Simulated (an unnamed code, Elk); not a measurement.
Do two all-electron codes agree on TiB2?

```
CELL_PARAMETERS angstrom
3.02920 0.00000 0.00000
-1.51460 2.62336 0.00000
0.00000 0.00000 3.22840
ATOMIC_POSITIONS crystal
Ti 0.00000 0.00000 0.00000
B 0.33333 0.66667 0.50000
B 0.66667 0.33333 0.50000
```

Atom numbers follow the list: Ti1, B2, B3.

The cell is COD entry 2002799, as deposited and not checked against the literature; nothing was relaxed.

Levels of theory: DFT, PBE, all-electron LAPW, scalar-relativistic (unnamed code); DFT, PBE, all-electron APW+lo, Dirac cores, scalar-relativistic bands (Elk 11.2.3 with local patches).

For LAPW: a Γ-centred 14×14×11 k mesh, Fermi–Dirac smearing of 0.03 eV, basis error target 1 meV/atom, no spin polarisation. Elk uses a Γ-centred 12×12×10 k mesh, Fermi–Dirac smearing of 0.0816 eV, R·Kmax = 8 on the mean sphere radius, lmax = 10.

Levels are in eV from the Fermi level of each run, named by the unnamed code's filling and matched by band index.

Q: Give the gap or its absence and band levels at some symmetry points as each program finds them.

A: Gap: none: bands cross the Fermi level, a metal.
| quantity | unnamed code | Elk | difference |
| --- | --- | --- | --- |
| third level below zero at K (0.333, 0.333, 0.000) | -7.389 | -7.367 | +0.022 |
| highest filled level at K (0.333, 0.333, 0.000) | -1.906 | -1.880 | +0.026 |
| lowest empty level at K (0.333, 0.333, 0.000) | 1.329 | 1.358 | +0.029 |
| third level below zero at A (0.000, 0.000, 0.500) | -0.603 | -0.571 | +0.032 |
| highest filled level at A (0.000, 0.000, 0.500) | -0.217 | -0.189 | +0.028 |
| lowest empty level at A (0.000, 0.000, 0.500) | 0.398 | 0.425 | +0.027 |
| third level below zero at L (0.500, 0.000, 0.500) | -4.687 | -4.663 | +0.024 |
| highest filled level at L (0.500, 0.000, 0.500) | -3.188 | -3.164 | +0.024 |
| lowest empty level at L (0.500, 0.000, 0.500) | 2.446 | 2.467 | +0.021 |

Q: How closely do the listed levels (all under 8 eV) agree, and where least?

A: On average within 26 meV; the largest difference is 32 meV, for the third level below zero at A (0.000, 0.000, 0.500). Mesh, smearing or basis can differ between the runs, so the differences give a measure of numerical error and don't rank the programs.

Wall-clock times with 3 atoms in the input: unnamed code, 29 s on one thread (processor not recorded). Some hosts were shared, so the times are rough. The unnamed code was a development build.
